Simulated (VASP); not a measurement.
# AgO (F-43m) in VASP: notebook, part 3 of 3

VASP 6.6.1. Earlier steps stand in the parts before.

### 4 Single point, PBE

This run uses another cell than the first one, of 13.96 Å³/atom, 0.869 times its volume.

Contents of INCAR:

```
SYSTEM = AgO
PREC = Accurate ; ENCUT = 520
EDIFF = 1E-6 ; ISMEAR = 0
SIGMA = 0.1 ; LREAL = .False.
LASPH = .True. ; NELM = 100
ALGO = Normal ; ISIF = 2
LWAVE = .False. ; LCHARG = .True.
GGA = PE ; LELF = .True.
LVHAR = .True. ; NBANDS = 16
```

Contents of KPOINTS:

```
regular mesh
0
Gamma
  6 6 6
  0 0 0
```

Contents of POSCAR:

```
AgO
1.0
    0.0000000000      2.4080000000      2.4080000000
    2.4080000000      0.0000000000      2.4080000000
    2.4080000000      2.4080000000      0.0000000000
Ag O
1 1
Direct
    0.0000000000      0.0000000000      0.0000000000
    0.7500000000      0.7500000000      0.7500000000
```

Potentials or basis: VASP PAW PBE potentials, release 64 (Ag, O).

Started as:

```bash
$ cat potpaw_PBE.64/Ag/POTCAR potpaw_PBE.64/O/POTCAR > POTCAR
$ mpirun -np 1 vasp_std > vasp.out
```

OUTCAR:

```text
SYSTEM = AgO
   PREC = Accurate
   ENCUT = 520
   EDIFF = 1E-6
   ISMEAR = 0
   LREAL = .False.
   LASPH = .True.
   NELM = 100
   ISIF = 2
   GGA = PE

 ion  position               nearest neighbor table
   1  0.000  0.000  0.000-   2 2.09   2 2.09   2 2.09   2 2.09
   2  0.750  0.750  0.750-   1 2.09   1 2.09   1 2.09   1 2.09

  LATTYP: Found a face centered cubic cell.
 ALAT       =     4.8160000000

  Lattice vectors:

 A1 = (   0.0000000000,   2.4080000000,   2.4080000000)
 A2 = (   2.4080000000,   0.0000000000,   2.4080000000)
 A3 = (   2.4080000000,   2.4080000000,   0.0000000000)

Analysis of symmetry for initial positions (statically):
=====================================================================
 Subroutine PRICEL returns:
 Original cell was already a primitive cell.

 Routine SETGRP: Setting up the symmetry group for a
 face centered cubic supercell.

 Subroutine GETGRP returns: Found 24 space group operations
 (whereof 24 operations were pure point group operations)
 out of a pool of 48 trial point group operations.

The static configuration has the point symmetry T_d .

Analysis of symmetry for dynamics (positions and initial velocities):
=====================================================================
 Subroutine PRICEL returns:
 Original cell was already a primitive cell.

 Routine SETGRP: Setting up the symmetry group for a
 face centered cubic supercell.

 Subroutine GETGRP returns: Found 24 space group operations
 (whereof 24 operations were pure point group operations)
 out of a pool of 48 trial point group operations.

The dynamic configuration has the point symmetry T_d .

 Subroutine INISYM returns: Found 24 space group operations
 (whereof 24 operations are pure point group operations),
 and found     1 'primitive' translations

----------------------------------------------------------------------------------------

                                     Primitive cell

  volume of cell :      27.9254

  direct lattice vectors                    reciprocal lattice vectors
     0.000000000  2.408000000  2.408000000    -0.207641196  0.207641196  0.207641196
     2.408000000  0.000000000  2.408000000     0.207641196 -0.207641196  0.207641196
     2.408000000  2.408000000  0.000000000     0.207641196  0.207641196 -0.207641196

  length of vectors
     3.405426258  3.405426258  3.405426258     0.359645101  0.359645101  0.359645101

  position of ions in fractional coordinates (direct lattice)
     0.000000000  0.000000000  0.000000000
     0.750000000  0.750000000  0.750000000

  ion indices of the primitive-cell ions
   primitive index   ion index
                 1           1
                 2           2

----------------------------------------------------------------------------------------

 KPOINTS: regular mesh

Automatic generation of k-mesh.
 Grid dimensions read from file:
 generate k-points for:    6    6    6

 Generating k-lattice:

  Cartesian coordinates                     Fractional coordinates (reciprocal lattice)
    -0.034606866  0.034606866  0.034606866     0.166666667  0.000000000  0.000000000
     0.034606866 -0.034606866  0.034606866     0.000000000  0.166666667  0.000000000
     0.034606866  0.034606866 -0.034606866     0.000000000  0.000000000  0.166666667

  Length of vectors
     0.059940850  0.059940850  0.059940850

  Shift w.r.t. Gamma in fractional coordinates (k-lattice)
     0.000000000  0.000000000  0.000000000

 Subroutine IBZKPT returns following result:
 ===========================================

 Found     16 irreducible k-points:

 Following reciprocal coordinates:
            Coordinates               Weight
  0.000000  0.000000  0.000000      1.000000
  0.166667  0.000000  0.000000      8.000000
  0.333333  0.000000  0.000000      8.000000
  0.500000  0.000000  0.000000      4.000000
  0.166667  0.166667  0.000000      6.000000
  0.333333  0.166667  0.000000     24.000000
[... 8 lines left out ...]
 -0.333333  0.333333  0.166667     24.000000
 -0.333333  0.500000  0.166667     12.000000
   k-points           NKPTS =     16   k-points in BZ     NKDIM =     16   number of bands    NBANDS=     16
   number of dos      NEDOS =    301   number of ions     NIONS =      2
   total plane-waves  NPLWV =  21952
   dimension x,y,z NGX =    28 NGY =   28 NGZ =   28
   dimension x,y,z NGXF=    56 NGYF=   56 NGZF=   56
   ions per type =               1   1
   NGX,Y,Z   is equivalent  to a cutoff of  13.67, 13.67, 13.67 a.u.
   NGXF,Y,Z  is equivalent  to a cutoff of  27.34, 27.34, 27.34 a.u.
 SYSTEM =  AgO
   PREC   = accura    normal or accurate (medium, high low for compatibility)
   ISTART =      0    job   : 0-new  1-cont  2-samecut
   ICHARG =      2    charge: 1-file 2-atom 10-const
   ISPIN  =      1    spin polarized calculation?
   LNONCOLLINEAR =      F non collinear calculations
   LSORBIT =      F    spin-orbit coupling
   LASPH  =      T    aspherical Exc in radial PAW
   ENCUT  =  520.0 eV  38.22 Ry    6.18 a.u.   6.33  6.33  6.33*2*pi/ulx,y,z
   NELM   =    100;   NELMIN=  2; NELMDL= -5     # of ELM steps
   EDIFF  = 0.1E-05   stopping-criterion for ELM
   LREAL  =      F    real-space projection
   EDIFFG = 0.1E-04   stopping-criterion for IOM
   NSW    =      0    number of steps for IOM
   IBRION =     -1    ionic relax: 0-MD 1-quasi-New 2-CG
   NFREE  =      0    steps in history (QN), initial steepest desc. (CG)
   ISIF   =      2    stress and relaxation
   ISYM   =      2    0-nonsym 1-usesym 2-fastsym
   POTIM  = 0.5000    time-step for ionic-motion
   TEBEG  =    0.0;   TEEND  =   0.0 temperature during run
   PSTRESS=    0.0 pullay stress
   NELECT =      17.0000    total number of electrons
   NUPDOWN=      -1.0000    fix difference up-down
   EMIN   =  10.00;   EMAX   =-10.00  energy-range for DOS
   EFERMI =   0.00;   METHOD = LEGACY
   ISMEAR =     0;   SIGMA  =   0.10  broadening in eV -4-tet -1-fermi 0-gaus
   EFERMI_NEDOS =   21; number of points for ismear=-14 and -15
   IALGO  =     38    algorithm
   IMIX   =      4    mixing-type and parameters
     AMIX     =   0.40;   BMIX     =  1.00
     AMIX_MAG =   1.60;   BMIX_MAG =  1.00
  volume/ion in A,a.u.               =      13.96        94.22
  Fermi-wavevector in a.u.,A,eV,Ry     =   1.387473  2.621944 26.192336  1.925082
  Thomas-Fermi vector in A             =   2.511691
   LORBIT       =      0    0 simple, 1 ext, 2 COOP (PROOUT), +10 PAW based schemes
   GGA     = PE    functional components
   LHFCALC =     F    Hartree Fock is set to
   AEXX    =    0.0000 exact exchange contribution
   IVDW    =     0    specifies the selected vdW correction
   LEPSILON=     F    determine dielectric tensor
   LRPA    =     F    only Hartree local field effects (RPA)
 non-spin polarized calculation
 Gauss-broadening in eV      SIGMA  =   0.10
  energy-cutoff  :      520.00
  volume of cell :       27.93
 maximum number of plane-waves:       769
 NGX is ok and might be reduce to    28
   NGX = 13   NGY = 13   NGZ = 13

 number of electron      16.9999997 magnetization

 Free energy of the ion-electron system (eV)
  ---------------------------------------------------
  ext. energy  EPLUGINS =         0.00000000
  ---------------------------------------------------
  free energy    TOTEN  =        -7.07930358 eV

  energy without entropy =       -7.06482032  energy(sigma->0) =       -7.07206195

 E-fermi :   4.9872     XC(G=0): -11.0109

 val. band max:        4.9292064604   @ k =   0.5000   0.0000   0.0000
 cond. band min:       4.9920657513   @ k =   0.1667   0.1667   0.0000
 fundamental gap:      0.0628592908
 Fermi energy:         4.9871954133

 k-point     1 :       0.0000    0.0000    0.0000
  band No.  band energies     occupation
      1     -13.4671      2.00000
      2      -1.0710      2.00000
      3      -1.0710      2.00000
      4      -1.0710      2.00000
      5       1.6895      2.00000
      6       1.6895      2.00000
[... 8 lines left out ...]
     15      24.7583      0.00000
     16      24.7583      0.00000
[... 267 lines left out ...]
 k-point    16 :      -0.3333    0.5000    0.1667
  band No.  band energies     occupation
      1     -13.0017      2.00000
      2      -0.9923      2.00000
      3       0.2024      2.00000
      4       0.2586      2.00000
      5       1.7685      2.00000
      6       1.9619      2.00000
[... 8 lines left out ...]
     15      26.5476      0.00000
     16      27.1377      0.00000

------------------------ aborting loop because EDIFF is reached ----------------------------------------

  FORCE on cell =-STRESS in cart. coord.  units (eV):
  Direction    XX          YY          ZZ          XY          YZ          ZX
  --------------------------------------------------------------------------------------
  -------------------------------------------------------------------------------------
  Total        3.0964228      3.0964228      3.0964228     -0.0000000      0.0000000     -0.0000000
  in kB      177.6525276    177.6525276    177.6525276     -0.0000000      0.0000000     -0.0000000
  external PRESSURE =     177.6525276 kB  Pullay stress =       0.0000000 kB

 VOLUME and BASIS-vectors are now :
 -----------------------------------------------------------------------------
  energy-cutoff  :      520.00
  volume of cell :       27.93
      direct lattice vectors                 reciprocal lattice vectors
     0.000000000  2.408000000  2.408000000    -0.207641196  0.207641196  0.207641196
     2.408000000  0.000000000  2.408000000     0.207641196 -0.207641196  0.207641196
     2.408000000  2.408000000  0.000000000     0.207641196  0.207641196 -0.207641196

 POSITION                                       TOTAL-FORCE (eV/Angst)
 -----------------------------------------------------------------------------------
      0.00000      0.00000      0.00000        -0.000000     -0.000000     -0.000000
      3.61200      3.61200      3.61200         0.000000      0.000000      0.000000
 -----------------------------------------------------------------------------------
    total drift:                               -0.000000     -0.000000     -0.000000

  FREE ENERGIE OF THE ION-ELECTRON SYSTEM (eV)
  ---------------------------------------------------
  free  energy   TOTEN  =        -7.0793035813 eV

  energy  without entropy=       -7.0648203151  energy(sigma->0) =       -7.07206195
```

stdout:

```text
POSCAR found type information on POSCAR AgO
 POSCAR found :  2 types and       2 ions
 scaLAPACK will be used
 LDA part: xc-table for (Slater+PW92), standard interpolation
 POSCAR, INCAR and KPOINTS ok, starting setup
 FFT: planning ... GRIDC
 FFT: planning ... GRID_SOFT
 FFT: planning ... GRID
 WAVECAR not read
 entering main loop
```

Wall time 6.8 s (1 thread of AMD EPYC 9R45 (Zen 5), shared host); peak memory 0.13 GiB.

What came out:

```yaml
Free_energy: -7.0793 eV
Pressure: 17.8 GPa
Band_gap_on_the_k_mesh: none (metal or under the smearing width)
```

Caveat: the k mesh is coarse (spacing up to 0.38 Å⁻¹), so the values aren't converged; so large a pressure means that the cell lies far from this level's equilibrium, or that cutoff or potentials fall short; an odd number of electrons without spin polarisation forces a metal; a magnetic or distorted state may lie lower.

### 5 The runs side by side

| task | cell | k mesh | cutoff (eV) | mesh quality | gap on the mesh (eV) | pressure (GPa) |
| --- | --- | --- | --- | --- | --- | --- |
| single point | F-43m, 16.06 Å³/atom | 18 × 18 × 18 | 520 | not flagged | none | -0.1 |
| relaxation of cell and atoms | relaxed | 18 × 18 × 18 | 600 | not flagged | none | -0.2 |
| single point | F-43m, 13.96 Å³/atom | 6 × 6 × 6 | 520 | coarse | none | 17.8 |

Alike in all rows: level PBE; potentials or basis VASP PAW PBE potentials, release 64 (Ag, O); no spin polarisation; smearing gaussian 0.1 eV.

Caveats: some runs use coarse meshes; an odd number of electrons without spin polarisation forces a metal; a magnetic or distorted state may lie lower; the relaxation stopped at its first step, so nothing moved (some runs); so large a pressure means that the cell lies far from this level's equilibrium, or that cutoff or potentials fall short (some runs).

Total energies depend on the potentials used, so only differences within one code and one set of settings carry meaning.
